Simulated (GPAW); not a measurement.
Al:

```
CELL_PARAMETERS angstrom
0.00000 2.02481 2.02481
2.02481 0.00000 2.02481
2.02481 2.02481 0.00000
ATOMIC_POSITIONS crystal
Al 0.00000 0.00000 0.00000
```

| Quantity | Value |
| --- | --- |
| Program | GPAW 26.7.0 |
| Task | relaxation of cell and atoms |
| Functional | revPBE |
| Dispersion | D4 |
| Potentials or basis | the program's PAW data sets (release 1.2.1) made for this functional |
| Cutoff | 600 eV |
| Basis | pw |
| k mesh | 11 × 11 × 11 |
| Occupations | fermi-dirac, width 0.05 eV |
| Spin | no spin polarisation |

At the start: pressure -4.5 GPa; volume 16.60 Å³/atom.

Q: Where does the relaxation end?

A: Over 4 steps the energy falls by 13.3 meV/atom and the volume is 15.70 Å³/atom (-5.4 %); space group Fm-3m (No. 225, to 0.05 Å).

The path:
| step | energy change (eV) | largest force (eV/Å) | pressure (GPa) | volume (Å³) |
| --- | --- | --- | --- | --- |
| 1 | 0.0000 | 0.0000 | -4.49 | 16.60 |
| 2 | -0.0077 | 0.0000 | -3.01 | 16.28 |
| 3 | -0.0132 | 0.0000 | 0.22 | 15.66 |
| 4 | -0.0133 | 0.0000 | -0.01 | 15.70 |

Final structure:
```yaml
crystal:
  lattice:
    - [0.00000, 1.98754, 1.98754]
    - [1.98754, 0.00000, 1.98754]
    - [1.98754, 1.98754, 0.00000]
  atoms:
    - { symbol: Al, position: [0.00000, 0.00000, 0.00000] }
```

The cell as given is a measured one (16.60 Å³/atom); revPBE+D4 puts the equilibrium volume -5.4 % from it, thermal expansion not counted.

Caveat: the real-space grid changes only in steps as the cell moves; pairwise dispersion overbinds metals, which lowers pressure and volume.

The revPBE+D4 cell relaxation behind this needed 22 s (wall time) on one thread of Arm Neoverse V1. The host was shared with other jobs.
